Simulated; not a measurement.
**BAsO4: further runs on the relaxed cell**

The task here is to estimate one member of a computed series from the others.

Program: an electronic-structure code. Level of theory: DFT LDA, scalar-relativistic, plane waves, PAW. These are calculated values, not measurements.

## The structure to begin with

Symmetry: I-4, No. 82, tetragonal system. Conventional cell: a = 4.439 Å, b = 4.439 Å, c = 6.742 Å, α = 90.00°, β = 90.00°, γ = 90.00°. B (site symmetry -4) has 4 O at 1.46 Å in its first shell of neighbours. As (site symmetry -4) is surrounded by 4 O at 1.69 Å. O (site symmetry 1) has 1 B at 1.46 Å and 1 As at 1.69 Å in its first shell of neighbours.

As a file:

```cif
data_structure
_symmetry_space_group_name_H-M 'I-4'
_symmetry_Int_Tables_number 82
_cell_length_a 4.4386
_cell_length_b 4.4386
_cell_length_c 6.7417
_cell_angle_alpha 90.000
_cell_angle_beta 90.000
_cell_angle_gamma 90.000
_cell_volume 132.82
loop_
_atom_site_label
_atom_site_type_symbol
_atom_site_symmetry_multiplicity
_atom_site_Wyckoff_symbol
_atom_site_fract_x
_atom_site_fract_y
_atom_site_fract_z
_atom_site_occupancy
B1 B 2 c 0.00000 0.50000 0.25000 1
As1 As 2 a 0.00000 0.00000 0.00000 1
O1 O 8 g 0.16318 0.27724 0.13278 1
```

It is the result of an earlier relaxation at this level (volume 11.07 Å³/atom; gap on the mesh: 4.72 eV).

The first run:

input.yaml

```yaml
crystal:
  lattice:
    - [-2.1968798859, 2.1968798859, 3.3368097782]
    - [2.1968798859, -2.1968798859, 3.3368097782]
    - [2.1968798859, 2.1968798859, -3.3368097782]
  atoms:
    - { symbol: B, position: [0.75, 0.25, 0.5] }
    - { symbol: As, position: [0.0, 0.0, 0.0] }
    - { symbol: O, position: [0.4100206781, 0.2959636621, 0.4404234121] }
    - { symbol: O, position: [0.7040363379, 0.14445975, 0.114057016] }
    - { symbol: O, position: [0.85554025, 0.969597266, 0.5595765879] }
    - { symbol: O, position: [0.030402734, 0.5899793219, 0.885942984] }
basis:
  ecutwfc: 420
kpoints:
  mp_grid: { grid: [8, 8, 8] }
hamiltonian:
  xc: lda
scf:
  occupations: { method: gaussian, width: 0.02 }
output:
  forces: true
  stress: true
  eigenvalues: true
relax:
  adjacent_minimum: "off"
  f_tol: 0.01
  max_steps: 30
  cell: { stress_tol: 0.1, fix: [volume] }
```

On the command line:

```
> dft run input.yaml --threads 1 --pin off --max-ram 2560MiB --backend cpu --events-out ev --progress --plain --runs-dir out
```

Among the steps run: Point at V/V0 = 0.97; Point at V/V0 = 1.03; The cell scaled to 0.94 of its volume; The cell scaled to 1.06 of its volume.

One of the session's tables, all rows but one given; the rest of the session is left out.

It belongs to the step «Energy against volume». 

| volume (Å³/atom) | energy above the lowest point (meV/atom) | pressure (GPa) | gap on the mesh (eV) |
| --- | --- | --- | --- |
| 10.404 | 7.0 | 3.57 | 4.79 |
| 10.736 | ? | ? | ? |
| 11.068 | 0.0 | 0.01 | 4.72 |
| 11.400 | 1.6 | -1.48 | 4.69 |
| 11.732 | 5.9 | -2.77 | 4.66 |

Estimate the missing values for volume (Å³/atom) = 10.736.

Worked estimate for «energy above the lowest point (meV/atom)». A straight line through the neighbours (10.404, 7.0) and (11.068, 0.0) gives 7.0 + (0.0 − 7.0) × (10.736 − 10.404) / (11.068 − 10.404) = 3.5; a parabola fitted to 3 rows on both sides gives 1.8.

The run gave: energy above the lowest point (meV/atom): 1.7; pressure (GPa): 1.71; gap on the mesh (eV): 4.76. In «energy above the lowest point (meV/atom)» the line misses by +1.8 and the parabola by +0.1.

Wall-clock times with 6 atoms in the input, where recorded: LDA fixed-volume relaxation (4 runs), 87 s to 1.9 min each on one thread of AMD EPYC 7R43 (Zen 3); LDA cell relaxation, 1.9 min on one thread of Arm Neoverse V1. Each time covers all that its run computed. The hosts were shared, so the times are rough. The program was a development build.
